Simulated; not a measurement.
**ThH2 under changes of volume**

One of the cells (14.374 Å³/atom); the others are scaled copies at fixed shape and fractional positions:

```
CELL_PARAMETERS angstrom
-2.06358 2.06358 2.53166
2.06358 -2.06358 2.53166
2.06358 2.06358 -2.53166
ATOMIC_POSITIONS crystal
Th 0.00000 0.00000 0.00000
H 0.25000 0.75000 0.50000
H 0.75000 0.25000 0.50000
```

```yaml
Program: an electronic-structure code
Functional: PBE
Potentials_or_basis: all-electron LAPW, scalar-relativistic
Cutoff: 183 eV (chosen from the basis error)
Basis_error_allowed: 0.001 eV/atom
k_mesh: 9 × 9 × 9
Occupations: fermi-dirac, width 0.05 eV
Spin: no spin polarisation
```

| volume (Å³/atom) | energy over the lowest point (meV/atom) | pressure (GPa) |
| --- | --- | --- |
| 13.529 | 0.00 | 0.4 |
| 13.811 | 1.11 | -1.5 |
| 14.092 | 5.39 | -3.2 |
| 14.374 | ? | ? |
| 14.656 | 22.30 | -6.2 |
| 14.938 | 34.41 | -7.5 |

Q: What does the run at 14.374 Å³/atom give?

A: Energy over the lowest point 12.54 meV/atom; pressure -4.8 GPa.

Worked out: A Birch-Murnaghan fit of order 3 (a polynomial in V^(-2/3)) to the other rows has its minimum at 13.58 Å³/atom with B0 = V·E''(V) = 95 GPa and B' = 3.9 at fixed shape and positions, which overstates the stiffness. It gives 12.54 meV/atom at 14.374 Å³/atom, against the run's 12.54, and -dE/dV = -4.8 GPa, against -4.8.

Energies are extrapolated to zero smearing.

Cost: 6 timed runs behind this (PBE single point; inputs of 3 atoms) took 3.8 to 4 s of wall time each (median 3.9 s), on 4 threads of Arm Neoverse V1. Launch command: `dft run input.yaml --threads 4 --pin off --max-ram 12288MiB --backend cpu --events-out ev --progress --plain --runs-dir out`. The hosts were shared with other jobs. The program was a development build.
